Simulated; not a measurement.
Point defect: Si interstitial in SiC

All numbers below come from an electronic-structure code, DFT PBE, scalar-relativistic, plane waves, PAW. Run with 420 eV cutoff, 2×2×2 k-mesh, shifted by half a step, Gaussian smearing of 0.01 eV, collinear spin in charge +1, +3 alone.

Host crystal, relaxed:

```
Si C
1.0
     3.09194    0.00000    0.00000
    -1.54597    2.67770    0.00000
     0.00000    0.00000    5.07429
Si C
2 2
Cartesian
  0.0000 1.7851 2.5350
  1.5460 0.8926 5.0722
  0.0000 1.7851 4.4421
  1.5460 0.8926 1.9050
```

Supercell of 48 atoms, rows in host cell vectors: 2 2 1; -2 0 1; 0 -2 1. Atoms relax at the host's cell, keeping the symmetry that the supercell leaves at the site. The cell is small, so energies carry finite-size errors of tenths of an eV. The host's Kohn–Sham gap is 2.31 eV. Atoms are taken from and returned to the elements' standard states. Charged cells are corrected for image charges with the computed static dielectric tensor (mean 10.6) and aligned with the host's potential at far atoms (alignment terms reach 0.81 eV; the program doubts the alignment in some charges, where it is up to 0.64 eV). No band-filling term is added, and the Fermi level counts from the host's valence band top.

Defect: Si interstitial set at (0.000, 0.000, 0.208) of the host cell. Before relaxation its nearest neighbours are 3 C at 1.98 Å, 3 Si at 2.08 Å, 3 Si at 2.32 Å.

| charge | E_f at the valence band top (eV) | over the neutral state (eV) | moment (μB) | largest move (Å) | atoms near the site |
| --- | --- | --- | --- | --- | --- |
| +3 | 5.60 | -4.62 | 1.00 | 0.24 | 3 C at 1.85 Å, 3 Si at 2.35 Å, 3 Si at 2.38 Å |
| +2 | 5.88 | -4.34 | 0.00 | 0.26 | 3 C at 1.87 Å, 3 Si at 2.31 Å, 3 Si at 2.37 Å |
| +1 | 7.83 | -2.39 | 0.50 | 0.29 | 3 C at 1.87 Å, 3 Si at 2.32 Å, 3 Si at 2.35 Å |
| 0 | 10.22 | 0.00 | 0.00 | 0.34 | 3 C at 1.87 Å, 3 Si at 2.33 Å, 3 Si at 2.34 Å |

Among the charges computed the stable one is +3 at the valence band top, changing to +2 at 0.29 eV, changing to +1 at 1.94 eV. In charge 0 the extra carrier would gain by moving to a band edge of the host, so it isn't bound in the gap. In charge +1, 0 the cell has partly filled bands: a level of the defect may be part filled, the carrier may sit in the host's bands, or levels may cross between the k points, so transitions that involve it are doubtful. Without the alignment that the program doubts, the level (+3/+2) would lie at -0.35 eV, outside the gap, so these runs don't decide whether the defect changes charge there. Without the alignment that the program doubts, the level (+2/+1) would lie at 2.59 eV, outside the gap, so these runs don't decide whether the defect changes charge there. Other sites of the defect weren't tried. Fractional moments come from partly filled bands of the small cell.

Run times: 7 of the runs behind this (inputs of 2 to 49 atoms) took 1.4 s to 1.8 min of wall time each (median 42 s), on 1 to 4 threads of AMD EPYC 9R14 (Zen 4) or Arm Neoverse V1 (where recorded). For example: PBE single point (48 atoms), 2.6 s on 4 threads; PBE relaxation (4 runs, 49 atoms), 42 s to 1.8 min each on 4 threads. Launch command of the longest: `dft run input.yaml --threads 4 --pin off --max-ram 6144MiB --backend cpu --events-out ev --progress --plain --runs-dir out`. This isn't a like-for-like benchmark. Some machines were shared, and the program was a development build.
